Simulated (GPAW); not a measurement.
## Ti3In in GPAW: the effect of strain biaxial xy

The system is Ti3In.

```
In Ti
1.0
     3.98998    0.00000    0.00000
     0.00000    3.98998    0.00000
     0.00000    0.00000    4.15623
In Ti
1 3
Direct
  0.00000 0.00000 0.00000
  0.50000 0.50000 0.00000
  0.50000 0.00000 0.50000
  0.00000 0.50000 0.50000
```

The cell comes from a database or a generator and needn't be the stable form of this composition.

Alike in all runs:

| Quantity | Value |
| --- | --- |
| Program | GPAW 26.7.0 |
| Task | single point |
| Functional | PBEsol |
| Potentials or basis | PAW data sets generated in the run's folder for this functional |
| Cutoff | 600 eV |
| Basis | pw |
| k mesh | 7 × 7 × 7 |
| Occupations | fermi-dirac, width 0.05 eV |
| Spin | no spin polarisation |
| Maxiter | 150 |

```csv
strain biaxial xy,pressure (GPa)
-0.04,5.7
-0.02,0.3
-0.01,-2.0
0,?
0.01,-6.1
0.02,-7.9
0.04,-10.9
```

What does the run with strain biaxial xy 0 give?

Pressure -4.2 GPa.

Worked out: A parabola through the other rows of the pressure, of slope -207 GPa per unit of strain biaxial xy there, gives -4.2 GPa, against the run's -4.2.

Caveats: the density grid can change from cell to cell, which puts small steps into energies and stress.

Timing: 7 timed runs behind this (PBEsol single point; inputs of 4 atoms) took 40 to 85 s of wall time each (median 80 s), on one thread of Arm Neoverse V2. The hosts were shared with other jobs, which can slow a run.
